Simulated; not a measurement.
YHg, DFT, PBEsol, all-electron LAPW, scalar-relativistic, run on 1 thread of Arm Neoverse V1 on a shared host.

The cell is COD entry 1523310, as deposited and not checked against the literature; nothing was relaxed. The listed cell was then made from it by scaling, straining or moving an atom.

Command: `dft run input.yaml --threads 1 --pin off --max-ram 2048MiB --backend cpu --events-out ev --progress --plain --runs-dir out`

```yaml
crystal:
  lattice:
    - [3.6322371431, 0.0, 0.0]
    - [0.0, 3.6322371431, 0.0]
    - [0.0, 0.0, 3.6322371431]
  atoms:
    - { symbol: "Y", position: [0.5, 0.5, 0.5] }
    - { symbol: Hg, position: [0.0, 0.0, 0.0] }
kpoints:
  mp_grid: { grid: [11, 11, 11] }
scf:
  occupations: { method: fermi_dirac, width: 0.08 }
hamiltonian:
  xc: pbesol
  pseudopotentials: { kind: all_electron, lapw: { basis_error: 0.00025 } }
output:
  forces: true
  stress: true
  eigenvalues: true
```

Q: How large is the problem that the program sets up?

A: 56 irreducible k-points, 341 plane waves at Γ, 37 bands.

Q: About how long does it take, and how much memory does it use?

A: 24 s of wall time for 10 SCF iterations, with a peak of 0.41 GiB. Times on shared machines scatter by tens of per cent.

Q: And the same cell and mesh by frozen-core PAW, asked for forces, stress, eigenvalues, efg, on the same hardware?

A: 4.8 s, peak memory 0.4 GiB.
